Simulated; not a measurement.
## One structure, 3 elements: NiTe2, Te2Pd, Te2Pt

Plane-wave DFT with scalar-relativistic PAW potentials, cutoff 420 eV, Γ-centred meshes chosen by cell and gap, Gaussian smearing with energies taken to zero width. Every cell was relaxed (cell and atoms) in a run of its own, within the symmetry of its start. Functional: PBE.

All members share space group P-3m1 and the same sites; only the element on one set of sites changes (Ni, Pd, Pt). Members needn't be the stable form of their composition. Energies over the elements, where given, are against the elements' standard states in the same functional (H₂, N₂, O₂ and halogens uncorrected, Hg as a solid). The first member:

Space group P-3m1 (No. 164). a = 3.888 Å, b = 3.888 Å, c = 5.343 Å, α = 90.00°, β = 90.00°, γ = 120.00°
```csv
atom,site,symmetry,x,y,z
Ni,1a,-3m.,0.0000,0.0000,0.0000
Te,2d,3m.,0.3333,0.6667,0.2451
```

Question: How do size, gap and binding change down the group?

Answer:
| compound | V (Å³/atom) | a (Å) | c (Å) | energy over elements (eV/atom) |
| --- | --- | --- | --- | --- |
| NiTe2 | 23.32 | 3.888 | 5.343 | -0.219 |
| Te2Pd | 25.30 | 4.103 | 5.206 | -0.327 |
| Te2Pt | 26.03 | 4.088 | 5.395 | -0.388 |

Over the series the volume grows at each step down the group; all are metallic on the mesh; binding against the elements strengthens. Pt is hardly larger than Pd here (26.03 against 25.30 Å³/atom), as one expects from the lanthanide contraction and relativistic shrinking of 6s.

Spin-orbit coupling is left out, which matters for the bands of heavy elements. Spin polarisation was left out, and a magnetic state may lie lower.

Timing: 7 timed runs behind this took 4.2 s to 1.8 min of wall time each (median 17 s), on one thread of AMD EPYC 9R45 (Zen 5) or Arm Neoverse V1 (where recorded). Launch command of the longest: `dft run input.yaml --threads 1 --pin off --max-ram 2560MiB --backend cpu --events-out ev --progress --plain --runs-dir out`. Some hosts were shared with other jobs. The program was a development build.
